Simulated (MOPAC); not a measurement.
**PM7 on SnS2: a test of settings**

Which settings matter? One reference run, then one change at a time; some changes are unwise on purpose.

Program: MOPAC 23.2.5. Level of theory: PM7, atoms fixed, no spin polarisation. These are calculated values, not measurements.

**What is known from experiment.**

Microscopy and diffraction on crystals grown by chemical vapour transport give a = 3.67 ± 0.02 Å (from high-resolution electron microscopy) and c = 5.89 ± 0.02 Å (from X-ray diffraction) [1]. Reference-card values matched to the diffraction pattern of a CVD film are a = 3.6486 Å and c = 5.8992 Å [2]. The two pairs differ by about 0.02 Å in a and 0.01 Å in c.

Piezoreflectance on the same kind of crystal places an excitonic transition at 2.289 eV at 300 K, and a fit to its temperature dependence gives 2.490 eV at 0 K [1]. Warming to room temperature thus lowers it by 0.20 eV. A static-lattice quasiparticle gap for this transition would lie above even the 0 K value, because zero-point motion and electron–hole binding both reduce the measured energy.

Optical absorption of a nanosheet film on glass at room temperature was read as indirect, with a gap of 2.24 eV from the square root of the absorption coefficient [3]. Diffuse reflectance of hydrothermal microspheres, analysed with a direct-gap Tauc plot, gives 2.14 eV [4]. This is doubtful as a direct gap, since it falls below the indirect one.

Spectroscopic ellipsometry on a 20 nm polycrystalline CVD film, transferred to quartz, gives a (mainly in-plane) refractive index of about 2.8 across the visible and infrared, and a Tauc–Lorentz critical point of the joint density of states at 3.91 eV [2]. No excitons were seen, which the paper explains by the indirect gap [2].

Second-harmonic generation from the same kind of film has a resonance at 2.95 eV, which may be associated with the lowest direct transition [2]. It lies roughly 0.7 eV above the room-temperature piezoreflectance feature, so the two probably have different origins.

Photoemission from an undoped atomic-layer-deposited film, referenced to C 1s at 284.8 eV, puts Sn 3d₅/₂ at 487.2 eV and 3d₃/₂ at 495.6 eV; antimony doping lowers both but keeps their 8.4 eV separation [5]. Nanoflakes, with energies calibrated against the Sn 3d and S 2p peaks, give 486.3 and 494.7 eV, with S 2p₃/₂ at 161.2 eV and 2p₁/₂ at 162.4 eV [6]. The uniform 0.9 eV offset in Sn 3d suggests a different energy reference or Fermi-level position.

Sources

[1] "Temperature Dependent Excitonic Transition Energy and Enhanced Electron-Phonon Coupling in Layered Ternary SnS2-xSex Semiconductors with Fully Tunable Stoichiometry" (2021, doi:10.3390/molecules26082184)
[2] "Broadband Optical Constants and Nonlinear Properties of SnS2 and SnSe2" (2021, doi:10.3390/nano12010141)
[3] "Enhanced Optical Response of SnS/SnS2 Layered Heterostructure" (2023, doi:10.3390/s23104976)
[4] "Z-Scheme Heterojunction of SnS2/Bi2WO6 for Photoreduction of CO2 to 100% Alcohol Products by Promoting the Separation of Photogenerated Charges" (2022, doi:10.3390/nano12122030)
[5] "SnS2 thin film with in-situ and controllable Sb doping via atomic layer deposition for optoelectronic applications" (2024, arXiv:2401.07607)
[6] "Breathable MOFs Layer on Atomically Grown 2D SnS2 for Stable and Selective Surface Activation" (2023, doi:10.1002/advs.202301002)

The runs below aren't set against these values.

## 1. Starting point

It takes space group P-3m1 (No. 164, trigonal). Conventional cell: a = 3.661 Å, b = 3.661 Å, c = 5.962 Å, α = 90.00°, β = 90.00°, γ = 120.00°. Around Sn (site symmetry -3m) lie 6 S at 2.57 Å. S (site symmetry 3m) is surrounded by 3 Sn at 2.57 Å.

Coordinates:

```cif
data_structure
_symmetry_space_group_name_H-M 'P-3m1'
_symmetry_Int_Tables_number 164
_cell_length_a 3.6608
_cell_length_b 3.6608
_cell_length_c 5.9618
_cell_angle_alpha 90.000
_cell_angle_beta 90.000
_cell_angle_gamma 120.000
_cell_volume 69.19
loop_
_atom_site_label
_atom_site_type_symbol
_atom_site_symmetry_multiplicity
_atom_site_Wyckoff_symbol
_atom_site_fract_x
_atom_site_fract_y
_atom_site_fract_z
_atom_site_occupancy
Sn1 Sn 1 a 0.00000 0.00000 0.00000 1
S1 S 2 d 0.33333 0.66667 0.24559 1
```

The structure type (1T (CdI2) bulk) is imposed and need not be the compound's stable one.

## 2. The reference run

The gap of PM6 and PM7 is a difference of Hartree-Fock-like orbital energies, with no screening; it often comes out too large, and it hangs on the parameters.

Contents of run.mop:

```
PM7 1SCF GRADIENTS AUX(PRECISION=6) THREADS=1
crystal as a cluster of 3x3x2 conventional cells

Sn 0.000000 1 0.000000 1 0.000000 1
S 0.000000 1 2.113538 1 1.464157 1
S 1.830377 1 1.056769 1 4.497624 1
Sn 0.000000 1 0.000000 1 5.961781 1
S 0.000000 1 2.113538 1 7.425938 1
S 1.830377 1 1.056769 1 10.459405 1
Sn -1.830377 1 3.170307 1 0.000000 1
S -1.830377 1 5.283844 1 1.464157 1
S 0.000000 1 4.227076 1 4.497624 1
Sn -1.830377 1 3.170307 1 5.961781 1
S -1.830377 1 5.283844 1 7.425938 1
S 0.000000 1 4.227076 1 10.459405 1
Sn -3.660755 1 6.340613 1 0.000000 1
S -3.660755 1 8.454151 1 1.464157 1
S -1.830377 1 7.397382 1 4.497624 1
Sn -3.660755 1 6.340613 1 5.961781 1
S -3.660755 1 8.454151 1 7.425938 1
S -1.830377 1 7.397382 1 10.459405 1
Sn 3.660755 1 -0.000000 1 0.000000 1
S 3.660755 1 2.113538 1 1.464157 1
S 5.491132 1 1.056769 1 4.497624 1
Sn 3.660755 1 -0.000000 1 5.961781 1
S 3.660755 1 2.113538 1 7.425938 1
S 5.491132 1 1.056769 1 10.459405 1
Sn 1.830377 1 3.170307 1 0.000000 1
S 1.830377 1 5.283844 1 1.464157 1
S 3.660755 1 4.227076 1 4.497624 1
Sn 1.830377 1 3.170307 1 5.961781 1
S 1.830377 1 5.283844 1 7.425938 1
S 3.660755 1 4.227076 1 10.459405 1
Sn 0.000000 1 6.340613 1 0.000000 1
S 0.000000 1 8.454151 1 1.464157 1
S 1.830377 1 7.397382 1 4.497624 1
Sn 0.000000 1 6.340613 1 5.961781 1
S 0.000000 1 8.454151 1 7.425938 1
S 1.830377 1 7.397382 1 10.459405 1
Sn 7.321510 1 -0.000000 1 0.000000 1
S 7.321510 1 2.113538 1 1.464157 1
S 9.151887 1 1.056769 1 4.497624 1
Sn 7.321510 1 -0.000000 1 5.961781 1
S 7.321510 1 2.113538 1 7.425938 1
S 9.151887 1 1.056769 1 10.459405 1
Sn 5.491132 1 3.170307 1 0.000000 1
S 5.491132 1 5.283844 1 1.464157 1
S 7.321510 1 4.227076 1 4.497624 1
Sn 5.491132 1 3.170307 1 5.961781 1
S 5.491132 1 5.283844 1 7.425938 1
S 7.321510 1 4.227076 1 10.459405 1
Sn 3.660755 1 6.340613 1 0.000000 1
S 3.660755 1 8.454151 1 1.464157 1
S 5.491132 1 7.397382 1 4.497624 1
Sn 3.660755 1 6.340613 1 5.961781 1
S 3.660755 1 8.454151 1 7.425938 1
S 5.491132 1 7.397382 1 10.459405 1
Tv 10.982264 1 -0.000000 1 0.000000 1
Tv -5.491132 1 9.510920 1 0.000000 1
Tv 0.000000 1 0.000000 1 11.923562 1
```

Started as:

```console
> mopac run.mop
```

The log of the run (excerpt; [...] marks lines left out):

```text
[...]
           Empirical Formula: Sn18 S36  =    54 atoms
[...]
     SCF FIELD WAS ACHIEVED
[...]
                                                       MOPAC v23.2.5 Linux
          FINAL HEAT OF FORMATION =      -1096.23982 KCAL/MOL =   -4586.66740 KJ/MOL
          H.o.F. per unit cell    =        -60.90221 KCAL, for 18 unit cells, unit cell = Sn1 S2
          GRADIENT NORM           =        244.85585          =       33.32066 PER ATOM
          IONIZATION POTENTIAL    =          7.246404 EV
          HOMO LUMO ENERGIES (EV) =         -7.246 -0.632
          NO. OF FILLED LEVELS    =        144
          MOLECULAR WEIGHT        =       3290.5800         POINT GROUP:  C1
          VOLUME OF UNIT CELL     =       1245.433 CUBIC ANGSTROMS
          DENSITY                 =          4.387 GRAMS/CC
                              A   =         10.982 ANGSTROMS
                              B   =         10.982 ANGSTROMS
                              C   =         11.924 ANGSTROMS
[...]
                             CARTESIAN COORDINATES
   1   Sn        0.000000000     0.000000000     0.000000000
   2    S        0.000000000     2.113538000     1.464157000
   3    S        1.830377000     1.056769000     4.497624000
   4   Sn        0.000000000     0.000000000     5.961781000
   5    S        0.000000000     2.113538000     7.425938000
   6    S        1.830377000     1.056769000    10.459405000
   7   Sn       -1.830377000     3.170307000     0.000000000
   8    S       -1.830377000     5.283844000     1.464157000
   9    S        0.000000000     4.227076000     4.497624000
  10   Sn       -1.830377000     3.170307000     5.961781000
  11    S       -1.830377000     5.283844000     7.425938000
  12    S        0.000000000     4.227076000    10.459405000
  13   Sn       -3.660755000     6.340613000     0.000000000
[...]
              NET ATOMIC CHARGES AND DIPOLE CONTRIBUTIONS
  ATOM NO.   TYPE          CHARGE      No. of ELECS.   s-Pop       p-Pop       d-Pop
    1         Sn           1.344045        2.6560     0.68961     1.96635
    2          S          -0.671945        6.6719     1.91778     4.65619     0.09798
    3          S          -0.672169        6.6722     1.91778     4.65641     0.09798
    4         Sn           1.344045        2.6560     0.68961     1.96635
    5          S          -0.671945        6.6719     1.91778     4.65619     0.09798
    6          S          -0.672169        6.6722     1.91778     4.65641     0.09798
    7         Sn           1.344019        2.6560     0.68959     1.96639
    8          S          -0.671843        6.6718     1.91778     4.65610     0.09797
    9          S          -0.671758        6.6718     1.91778     4.65602     0.09797
   10         Sn           1.344019        2.6560     0.68959     1.96639
   11          S          -0.671843        6.6718     1.91778     4.65610     0.09797
   12          S          -0.671758        6.6718     1.91778     4.65602     0.09797
[...]
 * JOB ENDED NORMALLY *
[...]
```

Wall time 6.8 s (1 thread of Arm Neoverse V1, shared host); peak memory 0.052 GiB.

Gap 6.61 eV. The 54 atoms of the cluster fold only a few k-points onto the zone centre, so gap and energy may not be converged in the cluster's size.

## 3. Change: CUTOFP = 10

Edit run.mop of step 2 so:

```diff
@@ -1,2 +1,2 @@
-PM7 1SCF GRADIENTS AUX(PRECISION=6) THREADS=1
+PM7 1SCF CUTOFP=10 GRADIENTS AUX(PRECISION=6) THREADS=1
 crystal as a cluster of 3x3x2 conventional cells
```

Started as:

```console
> mopac run.mop
```

The log of the run (excerpt; [...] marks lines left out):

```text
[...]
           Empirical Formula: Sn18 S36  =    54 atoms
[...]
     SCF FIELD WAS ACHIEVED
[...]
                                                       MOPAC v23.2.5 Linux
          FINAL HEAT OF FORMATION =      -1218.78386 KCAL/MOL =   -5099.39165 KJ/MOL
          H.o.F. per unit cell    =        -67.71021 KCAL, for 18 unit cells, unit cell = Sn1 S2
          GRADIENT NORM           =        169.21692          =       23.02751 PER ATOM
          IONIZATION POTENTIAL    =          7.239491 EV
          HOMO LUMO ENERGIES (EV) =         -7.239 -0.410
          NO. OF FILLED LEVELS    =        144
          MOLECULAR WEIGHT        =       3290.5800         POINT GROUP:  C1
          VOLUME OF UNIT CELL     =       1245.433 CUBIC ANGSTROMS
          DENSITY                 =          4.387 GRAMS/CC
                              A   =         10.982 ANGSTROMS
                              B   =         10.982 ANGSTROMS
                              C   =         11.924 ANGSTROMS
[...]
              NET ATOMIC CHARGES AND DIPOLE CONTRIBUTIONS
  ATOM NO.   TYPE          CHARGE      No. of ELECS.   s-Pop       p-Pop       d-Pop
    1         Sn           1.415125        2.5849     0.64296     1.94191
    2          S          -0.707493        6.7075     1.91804     4.68743     0.10202
    3          S          -0.707667        6.7077     1.91804     4.68760     0.10202
    4         Sn           1.415125        2.5849     0.64296     1.94191
    5          S          -0.707493        6.7075     1.91804     4.68743     0.10202
    6          S          -0.707667        6.7077     1.91804     4.68760     0.10202
    7         Sn           1.415085        2.5849     0.64295     1.94197
    8          S          -0.707428        6.7074     1.91805     4.68737     0.10201
    9          S          -0.707368        6.7074     1.91805     4.68731     0.10201
   10         Sn           1.415085        2.5849     0.64295     1.94197
   11          S          -0.707428        6.7074     1.91805     4.68737     0.10201
   12          S          -0.707368        6.7074     1.91805     4.68731     0.10201
[...]
 * JOB ENDED NORMALLY *
[...]
```

Run time: 2.6 s. Hardware: 1 thread of Arm Neoverse V1, shared host; peak memory 0.049 GiB.

Against the reference run the gap moves by +0.21 eV and the energy by -98.4 meV/atom.

## 4. Change: CUTOFP = 40

Edit run.mop of step 3 so:

```diff
@@ -1,2 +1,2 @@
-PM7 1SCF CUTOFP=10 GRADIENTS AUX(PRECISION=6) THREADS=1
+PM7 1SCF CUTOFP=40 GRADIENTS AUX(PRECISION=6) THREADS=1
 crystal as a cluster of 3x3x2 conventional cells
```

Started as:

```console
> mopac run.mop
```

The log of the run:

```text
[... start of the log left out ...]
    46        Sn          5.4911      3.1703      5.9618
    47         S          5.4911      5.2838      7.4259
    48         S          7.3215      4.2271     10.4594
    49        Sn          3.6608      6.3406      0.0000
    50         S          3.6608      8.4542      1.4642
    51         S          5.4911      7.3974      4.4976
    52        Sn          3.6608      6.3406      5.9618
    53         S          3.6608      8.4542      7.4259
    54         S          5.4911      7.3974     10.4594

 General Reference for PM7:
 "Optimization of Parameters for Semiempirical Methods VI: More Modifications to the
 NDDO Approximations and Re-optimization of Parameters", J. J. P. Stewart, J. Mol. Mod., 1:32, 19 (2013)

           Empirical Formula: Sn18 S36  =    54 atoms

          Excessive size of lattice vector summation
          To avoid this problem, pack atoms more tightly in the central unit cell (try MAKPOL)
          To over-ride this safety check, add keyword 'GEO-OK'

 ******************************************************************************
 *                                                                            *
 *     Error and normal termination messages reported in this calculation     *
 *                                                                            *
 * Excessive size of lattice vector summation                                 *
 * JOB ENDED NORMALLY                                                         *
 *                                                                            *
 ******************************************************************************

 TOTAL JOB TIME:             0.00 SECONDS

 == MOPAC DONE ==
```

Run time: 0.04 s. Hardware: 1 thread of Arm Neoverse V1, shared host; peak memory 0.014 GiB.

The program refused the job: «Excessive size of lattice vector summation».

[end of part 1 of 2]
